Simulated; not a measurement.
Crystal: CoO.

```
CELL_PARAMETERS angstrom
1.50547 0.86918 2.43993
-1.50547 0.86918 2.43993
0.00000 -1.73837 2.43993
ATOMIC_POSITIONS crystal
Co 0.00000 0.00000 0.00000
O 0.50000 0.50000 0.50000
```

The cell is a database's computed one.

Base run:

| Item | Value |
| --- | --- |
| Program | unnamed code |
| Functional | r2SCAN |
| Potentials or basis | all-electron LAPW, scalar-relativistic |
| Cutoff | 363 eV |
| Density cutoff | 1450 eV |
| Basis error allowed | 0.001 eV/atom |
| k mesh | 11 × 11 × 11 |
| Occupations | fermi-dirac, width 0.05 eV |
| Spin | collinear spin, ferromagnetic start |
| Starting moments | [2.0, 0.0] μB |

Its results: band gap on the k mesh 0.48 eV, indirect (least direct gap 1.44 eV); pressure 0.3 GPa; net moment 3.00 μB per cell; site moments Co +2.70; O +0.27 μB.

Task: The run is repeated on the same cell with these changes: functional from r2SCAN to LDA; occupations from fermi-dirac, width 0.05 eV to gaussian, width 0.05 eV. What comes out?

Result: Band gap on the k mesh none (metal or under the smearing width); pressure -18.2 GPa; net moment 2.85 μB per cell; site moments Co +2.49; O +0.33 μB.

Caveats: a cell with one magnetic atom can't hold antiferromagnetic order, which such compounds often take; so large a pressure means that the cell lies far from this level's equilibrium, or that cutoff or potentials fall short (some runs); semilocal functionals often make such compounds metallic where correlation or magnetic order opens a gap, which also shifts bond lengths (some runs).

A k mesh can miss the band edges.

Not every run made on this cell is shown here.

Wall time of the runs with 2 atoms in the input: LDA single point, 23 s; r2SCAN band structure, 56 s. They ran on 2 threads of Arm Neoverse V2. Launch command: `dft run input.yaml --threads 2 --pin off --max-ram 6144MiB --backend cpu --events-out ev --progress --plain --runs-dir out`. This isn't a like-for-like benchmark. The hosts were shared, and the program was a development build.
